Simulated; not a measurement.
# Ta₇BiO₁₉: Bi-209 nuclear quadrupole resonance

Cell: an entry of the Crystallography Open Database (COD) whose atoms were relaxed with PBE, the cell held.

Space group P-6c2 (No. 188); a = 6.2198, c = 20.0298 Å, γ = 120.00°.

| site | Wyckoff | site symmetry | x | y | z |
| --- | --- | --- | --- | --- | --- |
| Ta1 | 2e | 3.2 | 0.6667 | 0.3333 | 0.0000 |
| Ta3 | 12l | 1 | 0.3605 | 0.0001 | 0.1562 |
| Bi | 2c | 3.2 | 0.3333 | 0.6667 | 0.0000 |
| O17 | 12l | 1 | 0.7535 | 0.0002 | 0.1536 |
| O29 | 4i | 3.. | 0.6667 | 0.3333 | 0.1684 |
| O33 | 4h | 3.. | 0.3333 | 0.6667 | 0.1320 |
| O37 | 6k | m.. | 0.3750 | 0.9534 | 0.2500 |
| O43 | 12l | 1 | 0.4276 | 0.0499 | 0.0566 |

One atom of each set is listed.

Method: Kohn–Sham DFT, PBE, plane waves and PAW, scalar-relativistic, 420 eV cutoff, Γ-centred 4×4×1 k-points, Fermi–Dirac smearing 0.02 eV.

Bi-209: I = 9/2, Q = -516.0 mb (year-2017 value). Static lattice, zero field.

(1) Predict the zero-field Bi-209 lines of each site.

## Answers

(1) For I = 9/2 and η = 0 the lines are |C_Q|/24 times 1, 2, 3 and 4; η shifts the lowest up most.

```json
{"site": "Bi", "atoms": "2", "V_zz (10²¹ V/m²)": "6.79", "C_Q (MHz)": "-84.8", "η": "0.00", "line frequencies (MHz)": "3.53, 7.06, 10.6, 14.1"}
```

An axis of threefold or higher order runs through Bi, so V_zz lies along it and η is zero.

At this cell the PBE pressure is 5 GPa, so with PBE the cell would grow if it were relaxed. Spin–orbit coupling is left out, which by the program's warning shifts gradients at and beside heavy atoms such as Bi by some per cent, and by up to a factor of two. Newer work puts Q(²⁰⁹Bi) near −420 mb, which would lower these couplings by about a fifth.

The run behind this (54 atoms in its input) took 6.5 min of wall time on one thread of Arm Neoverse V1. Command: `dft run input.yaml --threads 1 --pin off --max-ram 3072MiB --backend cpu --events-out ev --progress --plain --runs-dir out`. The host was shared with other jobs. The program was a development build.
